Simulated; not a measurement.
Formation energy of Fe2B

Method: PBE with spin–orbit coupling; two-component spinors; PAW, 420 eV, 10×10×10 k-mesh, Gaussian smearing of 0.05 eV; PAW files: the program's generated set soft_2.

The chain of runs began from a cell as deposited in COD, expanded in volume.

It takes space group I4/mcm (No. 140, tetragonal). Conventional cell: a = 5.048 Å, b = 5.048 Å, c = 4.232 Å, α = 90.00°, β = 90.00°, γ = 90.00°. Around Fe (site symmetry m2m) lie 4 B at 2.16 Å and 3 Fe at 2.38 to 2.43 Å. B (site symmetry 422) has 2 B at 2.12 Å and 8 Fe at 2.16 Å as nearest neighbours. (Neighbours are counted to 15 % beyond the shortest distance.)

The elements were computed in their standard states with the same datasets, cutoff and functional. The compound's run is ferromagnetic, with site spin moments Fe 1.84; B 0.12 μB. Absolute energies hang on the potentials; compare differences alone.

Energy of the relaxed cell (6 atoms, smearing extrapolated to zero): -18236.445 eV. Elements, in eV/atom: Fe -4480.684, B -155.915.

Problem. What is the formation energy?

Solution. [-18236.445 − (4 × -4480.684 + 2 × -155.915)] / 6 = -0.31 eV/atom, or -30 kJ per mole of atoms.

The value is for 0 K, without zero-point energy. A negative value shows stability against the elements alone, not against other compounds or structures.

Site moments are of spin, integrated over Gaussian weights of 0.5 Å, which gives about a tenth less on f atoms than spheres do. Only parallel moments were tried, so the real magnetic order may be another.

The run behind this (6 atoms in its input, 2 SCF iterations) took 4.4 min of wall time on 4 threads of Arm Neoverse V2, with a peak memory of 2.3 GiB. Command: `dft run input.yaml --threads 4 --pin off --max-ram 7168MiB --backend cpu --events-out ev --progress --plain --runs-dir out`. The host was shared with other jobs. The program was a development build.
